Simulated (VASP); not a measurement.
Crystal: CaCl2.

```
Ca Cl
1.0
     6.40524    0.00000    0.00000
     0.00000    6.40524    0.00000
     0.00000    0.00000    4.18433
Ca Cl
2 4
Direct
  0.00000 0.00000 0.00000
  0.50000 0.50000 0.50000
  0.19680 0.80320 0.50000
  0.30320 0.30320 0.00000
  0.80320 0.19680 0.50000
  0.69680 0.69680 0.00000
```

The cell comes from a database or a generator and needn't be the stable form of this composition.

| Quantity | Value |
| --- | --- |
| Program | VASP 6.6.1 |
| Task | relaxation of cell and atoms |
| Functional | PBEsol |
| Potentials or basis | VASP PAW PBE potentials, release 64 (Ca_sv, Cl) |
| Cutoff | 600 eV |
| k mesh | 3 × 3 × 5 |
| Occupations | fermi-dirac, width 0.05 eV |
| Spin | no spin polarisation |

At the start: pressure -0.9 GPa; volume 28.61 Å³/atom.

**Question.** How do energy, volume and symmetry change on relaxing?

**Answer.** Over 3 steps the energy falls by 2.4 meV/atom and the volume is 27.85 Å³/atom (-2.7 %); space group P4_2/mnm (No. 136, to 0.05 Å).

The path:
| step | energy change (eV) | largest force (eV/Å) | pressure (GPa) | volume (Å³) |
| --- | --- | --- | --- | --- |
| 1 | 0.0000 | 0.0485 | -0.95 | 171.67 |
| 2 | -0.0142 | 0.0018 | -0.09 | 167.50 |
| 3 | -0.0143 | 0.0031 | 0.00 | 167.10 |

Final structure:
```
Ca Cl
1.0
     6.35331    0.00000    0.00000
     0.00000    6.35331    0.00000
     0.00000    0.00000    4.13986
Ca Cl
2 4
Direct
  0.00000 0.00000 0.00000
  0.50000 0.50000 0.50000
  0.19651 0.80349 0.50000
  0.30349 0.30349 0.00000
  0.80349 0.19651 0.50000
  0.69651 0.69651 0.00000
```

Caveat: the PAW data sets were made with another functional, which shifts forces and pressure a little.

Run time: the PBEsol cell relaxation behind this (6 atoms in its input) took 3.2 min of wall time on one MPI rank of AMD EPYC 7R43 (Zen 3). The command was `mpirun -np 1 vasp_std > vasp.out`. The host was shared with other jobs.
